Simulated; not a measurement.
Na2Te:

```
CELL_PARAMETERS angstrom
0.00000 3.65700 3.65700
3.65700 0.00000 3.65700
3.65700 3.65700 0.00000
ATOMIC_POSITIONS crystal
Te 0.00000 0.00000 0.00000
Na 0.75000 0.75000 0.75000
Na 0.25000 0.25000 0.25000
```

Base run:

| Property | Result |
| --- | --- |
| Program | unnamed code |
| Functional | PBEsol |
| Potentials or basis | all-electron LAPW, scalar-relativistic |
| Cutoff | 131 eV (chosen from the basis error) |
| Basis error allowed | 0.002 eV/atom |
| k mesh | 6 × 6 × 6 |
| Occupations | fermi-dirac, width 0.05 eV |
| Spin | no spin polarisation |

Its results: band gap on the k mesh 1.95 eV, direct; pressure -0.5 GPa.

Task: The run is repeated on the same cell with these changes: functional from PBEsol to r2SCAN. What comes out?

Result: Band gap on the k mesh 2.63 eV, direct; pressure -0.3 GPa.

r2SCAN gives the wider gap, since meta-GGAs in the generalised Kohn-Sham scheme recover part of the derivative discontinuity.

Caveats: spin-orbit coupling is left out, which moves the levels of the heavy elements.

Wall time of the runs with 3 atoms in the input: PBEsol band structure, 4.3 s; r2SCAN band structure, 5.1 s. They ran on 2 threads of Arm Neoverse V1. Each time covers all that its run computed. The hosts were shared, so the times are rough. The program was a development build.
